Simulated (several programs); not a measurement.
NaCoO₂ (R-3m) from a database of computed structures, relaxed with r2SCAN in the unnamed code, was computed with several methods. Space group R-3m (No. 166), trigonal; conventional cell a = 2.882 Å, c = 15.481 Å, 9.28 Å³ an atom. Around Na lie 6 O at 2.31 Å; around Co lie 6 O at 1.93 Å; around O lie 3 Co at 1.93 Å and 3 Na at 2.31 Å. The values are computed, spin-unpolarised.

```cif
data_structure
_symmetry_space_group_name_H-M 'P 1'
_symmetry_Int_Tables_number 1
_cell_length_a 5.4217
_cell_length_b 5.4217
_cell_length_c 5.4217
_cell_angle_alpha 30.821
_cell_angle_beta 30.821
_cell_angle_gamma 30.821
_cell_volume 37.11
loop_
_atom_site_label
_atom_site_type_symbol
_atom_site_fract_x
_atom_site_fract_y
_atom_site_fract_z
_atom_site_occupancy
Na1 Na 0.00000 0.00000 0.00000 1
Co1 Co 0.50000 0.50000 0.50000 1
O1 O 0.23018 0.23018 0.23018 1
O2 O 0.76982 0.76982 0.76982 1
```

Gaps and times are for a single point on this cell; volume and bulk modulus come from each method's own relaxation or energy curve at fixed shape, which is too stiff where a cell has free coordinates or axes. Times are rough, from shared hosts (Arm Neoverse N1; Arm Neoverse V1; Intel Xeon 6975P-C), and each method has its own mesh and cell size. A double dagger marks a value from a curve with shape and coordinates held. A star marks a curve whose lowest point is an end point. Gaps from k meshes are read at a limited set of points (mesh, symmetry points, PBE's band edges), so each method's own least gap may be somewhat smaller. Minimal bases can be far off for gaps. Times of the plane-wave ladder aren't listed, since it ran on unlike processors and cards. The open d shell was run without spin, which may not be the ground state of these methods, hybrids least of all. GLLB-SC's gap includes the derivative discontinuity. d marks a direct gap, i an indirect one (no mark: not told apart), a dash a value that wasn't computed or didn't pass its checks.

```json
{"method": "PBEsol", "kind": "semilocal", "gap (eV)": "–", "own volume (Å³/atom)": "9.26", "bulk modulus (GPa)": "–", "atoms computed": "4", "processor time": "–"}
{"method": "light PBE (260 eV and a coarse mesh)", "kind": "light plane-wave", "gap (eV)": "0.90 i", "own volume (Å³/atom)": "–", "bulk modulus (GPa)": "–", "atoms computed": "4", "processor time": "0.65 s"}
{"method": "PBE", "kind": "semilocal", "gap (eV)": "0.98 i", "own volume (Å³/atom)": "9.64", "bulk modulus (GPa)": "168‡", "atoms computed": "4", "processor time": "–"}
{"method": "LDA", "kind": "semilocal", "gap (eV)": "0.75 i", "own volume (Å³/atom)": "8.88", "bulk modulus (GPa)": "–", "atoms computed": "4", "processor time": "–"}
{"method": "r2SCAN", "kind": "semilocal", "gap (eV)": "1.77 i", "own volume (Å³/atom)": "9.28", "bulk modulus (GPa)": "192‡", "atoms computed": "4", "processor time": "–"}
{"method": "PBE/single zeta (GPAW)", "kind": "small basis", "gap (eV)": "1.09 i", "own volume (Å³/atom)": "–", "bulk modulus (GPa)": "–", "atoms computed": "4", "processor time": "–"}
{"method": "GLLB-SC (GPAW)", "kind": "model potential", "gap (eV)": "2.47", "own volume (Å³/atom)": "–", "bulk modulus (GPa)": "–", "atoms computed": "4", "processor time": "–"}
{"method": "PBE/SZV (CP2K)", "kind": "small basis", "gap (eV)": "0.98 i", "own volume (Å³/atom)": "10.17*‡", "bulk modulus (GPa)": "149*‡", "atoms computed": "4", "processor time": "–"}
{"method": "PBE/DZVP (CP2K)", "kind": "small basis", "gap (eV)": "1.01 i", "own volume (Å³/atom)": "9.67‡", "bulk modulus (GPa)": "164‡", "atoms computed": "4", "processor time": "–"}
{"method": "LC-ωPBE", "kind": "hybrid", "gap (eV)": "9.48 i", "own volume (Å³/atom)": "–", "bulk modulus (GPa)": "–", "atoms computed": "4", "processor time": "–"}
{"method": "PBE0", "kind": "hybrid", "gap (eV)": "4.88 i", "own volume (Å³/atom)": "–", "bulk modulus (GPa)": "–", "atoms computed": "4", "processor time": "–"}
{"method": "HSE06", "kind": "hybrid", "gap (eV)": "4.10 i", "own volume (Å³/atom)": "9.25", "bulk modulus (GPa)": "–", "atoms computed": "4", "processor time": "–"}
{"method": "DDH-PBE0", "kind": "hybrid", "gap (eV)": "3.03 i", "own volume (Å³/atom)": "–", "bulk modulus (GPa)": "–", "atoms computed": "4", "processor time": "–"}
{"method": "r2SCAN0", "kind": "hybrid", "gap (eV)": "5.53 i", "own volume (Å³/atom)": "–", "bulk modulus (GPa)": "–", "atoms computed": "4", "processor time": "–"}
```

Question: How far from the measured values lie the methods that can be set against them?

Answer:
- Volume, measured 9.402 Å³ an atom: PBEsol -1.5 %, PBE +2.6 %, LDA -5.5 %, r2SCAN -1.3 %, HSE06 -1.6 %.
The calculations are for a static lattice; samples hold vibrations, temperature and, in optical gaps, excitons. A measured value is shown where most reports agree with it, and only for the quantities listed. Sources: 9.402 Å³ an atom (from the lattice constants; a, hexagonal setting; “Crystal Structure and Elementary Properties of NaxCoO2 (x = 0.32, 0.5, 0.6, 0.75, and 0.92) in the Three-Layer NaCoO₂ Family”; Literature value from earlier single-crystal work, quoted in the introduction; 2006; arxiv:cond-mat/0601587).
